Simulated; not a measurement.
**CsCdF3: properties at the relaxed cell**

An exercise on one series of results from a longer session: the logs are not shown, and one member is left open.

Method: DFT PBE, scalar-relativistic, plane waves, PAW.

1 further run of the same task is left out (set aside as unsound or not needed).

### The structure to begin with

Symmetry: Pm-3m, No. 221, cubic system. The conventional cell has a = 4.553 Å, b = 4.553 Å, c = 4.553 Å, α = 90.00°, β = 90.00°, γ = 90.00°. Cs (site symmetry m-3m) is surrounded by 12 F at 3.22 Å. Cd (site symmetry m-3m) has 6 F at 2.28 Å as nearest neighbours. Around F (site symmetry 4/mmm) lie 2 Cd at 2.28 Å and 4 Cs at 3.22 Å.

As a file:

```cif
data_structure
_symmetry_space_group_name_H-M 'Pm-3m'
_symmetry_Int_Tables_number 221
_cell_length_a 4.5532
_cell_length_b 4.5532
_cell_length_c 4.5532
_cell_angle_alpha 90.000
_cell_angle_beta 90.000
_cell_angle_gamma 90.000
_cell_volume 94.39
loop_
_atom_site_label
_atom_site_type_symbol
_atom_site_symmetry_multiplicity
_atom_site_Wyckoff_symbol
_atom_site_fract_x
_atom_site_fract_y
_atom_site_fract_z
_atom_site_occupancy
Cs1 Cs 1 a 0.00000 0.00000 0.00000 1
Cd1 Cd 1 b 0.50000 0.50000 0.50000 1
F1 F 3 c 0.00000 0.50000 0.50000 1
```

It goes back to an entry of the Materials Project.

This cell was relaxed beforehand with the same method: volume 18.88 Å³/atom, gap on the mesh 3.28 eV.

Set-up of the first run:

input.yaml reads:

```yaml
crystal:
  lattice:
    - [4.5071650878, 0.0, 0.0]
    - [0.0, 4.5071650878, 0.0]
    - [0.0, 0.0, 4.5071650878]
  atoms:
    - { symbol: Cs, position: [0.0, 0.0, 0.0] }
    - { symbol: Cd, position: [0.5, 0.5, 0.5] }
    - { symbol: F, position: [0.0, 0.5, 0.5] }
    - { symbol: F, position: [0.5, 0.0, 0.5] }
    - { symbol: F, position: [0.5, 0.5, 0.0] }
basis:
  ecutwfc: 420
kpoints:
  mp_grid: { grid: [6, 6, 6] }
hamiltonian:
  xc: pbe
scf:
  occupations: { method: gaussian, width: 0.02 }
output:
  forces: true
  stress: true
  eigenvalues: true
```

Launch:

```
$ dft run input.yaml --threads 2 --pin off --max-ram 5120MiB --backend cpu --events-out ev --progress --plain --runs-dir out
```

Among the steps run: Volume × 0.97; Volume × 1.03; Volume × 0.94; The cell scaled to 1.06 of its volume; The cell scaled to 0.91 of its volume; The cell scaled to 1.10 of its volume; Point at V/V0 = 0.88.

One of the session's tables, all rows but one given; the rest of the session is left out.

It belongs to the step «Fit of the equation of state». 

```
volume (Å³/atom)  energy above the lowest point (meV/atom)  pressure (GPa)  gap on the mesh (eV)
          16.613                                      58.4            9.34                  3.54
          17.179                                      30.8            6.35                  3.48
          17.746                                      12.9            3.86                  3.41
          18.312                                       3.1            1.78                  3.35
          18.879                                       0.0            0.03                  3.28
          19.445                                         ?               ?                     ?
          20.011                                       9.8           -2.65                  3.15
          20.766                                      25.5           -3.97                  3.06
```

Q: Estimate the row for volume (Å³/atom) = 19.445 from the others.

Worked estimate for «energy above the lowest point (meV/atom)». A straight line through the neighbours (18.879, 0.0) and (20.011, 9.8) gives 0.0 + (9.8 − 0.0) × (19.445 − 18.879) / (20.011 − 18.879) = 4.9; a parabola fitted to 4 rows on both sides gives 2.6.

As computed: energy above the lowest point (meV/atom): 2.6; pressure (GPa): -1.43; gap on the mesh (eV): 3.21. In «energy above the lowest point (meV/atom)» the line misses by +2.3 and the parabola by 0.0.

Wall time of the runs with 5 atoms in the input, where recorded: PBE single point (7 runs), 2.6 to 4.1 s each on 2 threads of Arm Neoverse N1; PBE cell relaxation, 10 s on 2 threads of Arm Neoverse V1. This isn't a like-for-like benchmark. The hosts were shared, so the times are rough. The program was a development build.
